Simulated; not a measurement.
**Two inputs for Sc2Si2O7**

Cell: an entry of the Crystallography Open Database (COD), ions relaxed with PBE at fixed cell.

Space group C2/m (No. 12); a = 6.5600, b = 8.5800, c = 4.7400 Å, β = 103.13°.

| site | Wyckoff | site symmetry | x | y | z |
| --- | --- | --- | --- | --- | --- |
| Sc | 4h | 2 | 0.5000 | 0.8105 | 0.5000 |
| Si | 4i | m | 0.2233 | 0.0000 | 0.9062 |
| O5 | 2a | 2/m | 0.0000 | 0.0000 | 0.0000 |
| O6 | 4i | m | 0.3947 | 0.0000 | 0.2196 |
| O8 | 8j | 1 | 0.2345 | 0.1575 | 0.7111 |

One atom of each set is listed; the run and its k-mesh use a cell of 11 atoms with edges of 5.40, 5.40, 4.74 Å.

Reference run. Computed with an electronic-structure code: DFT, PBE, plane waves and PAW, scalar-relativistic, 420 eV cutoff, Γ-centred 5×5×5 k-points, Fermi–Dirac smearing 0.02 eV.

Task: The input is changed as follows: `hamiltonian.hubbard`: not typed → {sites: [{species: Sc, l: d, u_eff: 8.0}], double_counting: amf}. What happens to V_zz (10²¹ V/m²) and η?

Result: 

```csv
site,V_zz reference,η reference,V_zz changed,η changed
Sc,3.87,0.39,4.00,0.38
Si,1.98,0.35,2.02,0.35
O5,9.76,0.13,9.76,0.14
O6,5.90,0.83,5.90,0.93
O8,5.08,0.41,5.12,0.65
```

The largest change of V_zz is on Sc, from 3.87 to 4.00. The whole tensor moves most on O8, by 0.64 along its most changed direction. In per cent, |V_zz| changes by +3 on Sc, +2 on Si, 0 to +1 on O (all sites that start above 0.5). Where |V_zz| stays above 0.1, η moves most on O8, from 0.41 to 0.65.

On the reference run: The database positions were far from equilibrium, so the relaxed structure may not be the compound's real one.

Time and hardware: of two timed runs behind this (inputs of 11 atoms), the shorter took 15 s of wall time and the longer 40 s, on one thread of Intel Xeon 6975P-C (Granite Rapids). Launch command: `dft run input.yaml --threads 1 --pin off --max-ram 2560MiB --backend cpu --events-out ev --progress --plain --runs-dir out`. The hosts were shared with other jobs. The program was a development build.
